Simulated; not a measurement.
TiSi:

```
Ti Si
1.0
     1.81618   -2.11762    0.00000
     1.81618    2.11762    0.00000
     0.00000    0.00000    3.80393
Ti Si
1 1
Direct
  0.50000 0.50000 0.00000
  0.00000 0.00000 0.50000
```

The cell comes from a database or a generator and needn't be the stable form of this composition.

- Program: an electronic-structure code
- Task: single point
- Functional: PBE
- Potentials or basis: all-electron LAPW, scalar-relativistic
- Cutoff: 240 eV (chosen from the basis error)
- Basis error allowed: 0.001 eV/atom
- k mesh: 10 × 10 × 7
- Occupations: fermi-dirac, width 0.05 eV
- Spin: no spin polarisation

On this cell: pressure 0.0 GPa; largest force under 0.003 eV/Å; band gap on the k mesh none (metal or under the smearing width).

The same run follows on a disturbed copy (atoms moved at random, drawn with an rms of 0.05 Å):

```
CELL_PARAMETERS angstrom
1.81618 -2.11762 0.00000
1.81618 2.11762 0.00000
0.00000 0.00000 3.80393
ATOMIC_POSITIONS crystal
Ti 0.49956 0.50879 0.99349
Si 0.00715 0.00415 0.48948
```

Task: What changes?

Result: The energy (extrapolated to zero smearing) moves by +0.7 meV/atom; pressure 0.1 GPa; largest force 0.135 eV/Å; band gap on the k mesh none (metal or under the smearing width).

Forces in eV/Å, atoms in the order of the input:
```
Ti   0.033 -0.026 -0.128
Si  -0.033  0.026  0.128
```

Stress tensor (GPa, compression positive):
```
-0.30  0.00 -0.01
 0.00 -0.05  0.03
-0.01  0.03  0.57
```

Of two timed runs behind this (PBE single point; inputs of 2 atoms), the shorter took 26 s of wall time and the longer 1.9 min, on one thread of Arm Neoverse N1. Launch command: `dft run input.yaml --threads 1 --pin off --max-ram 3072MiB --backend cpu --events-out ev --progress --plain --runs-dir out`. The hosts were shared with other jobs. The program was a development build.
